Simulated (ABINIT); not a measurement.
The system is HgS.

```xyz
2
Lattice="0.0000 2.9259 2.9259 2.9259 0.0000 2.9259 2.9259 2.9259 0.0000" Properties=species:S:1:pos:R:3 pbc="T T T"
Hg    0.0000    0.0000    0.0000
S     4.3888    4.3888    4.3888
```

Measurements of this composition are mostly on another form, of space group No. 152.

Base run:

| Quantity | Value |
| --- | --- |
| Program | ABINIT 10.8.3 (patched build) |
| Functional | PBE |
| Potentials or basis | PseudoDojo NC FR PBE v0.4 standard |
| Cutoff | 789 eV |
| k mesh | 6 × 6 × 6 |
| Occupations | fermi-dirac, width 0.05 eV |
| Spin | spin-orbit coupling, no magnetisation |

Its results: band gap on the k mesh 0.11 eV, direct; pressure 3.2 GPa.

Q: The run is repeated on the same cell with these changes: functional from PBE to PBEsol; potentials or basis from PseudoDojo NC FR PBE v0.4 standard to JTH PAW PBE v2.0; cutoff from 789 eV to 435 eV; valence electrons from 26 to 18. What comes out?

A: Band gap on the k mesh 0.12 eV, direct; pressure 0.5 GPa.

Caveats: the PAW data sets were made with another functional, which shifts forces and pressure a little (some runs).

Wall times with 2 atoms in the input: PBE single point with spin-orbit coupling, 40 s on 4 MPI ranks of Arm Neoverse V2; PBEsol single point with spin-orbit coupling, 1.8 min on one thread of Arm Neoverse V1. Launch command of the longer: `abinit run.abi > log 2>&1`. This isn't a like-for-like benchmark. The hosts were shared, so the times are rough.
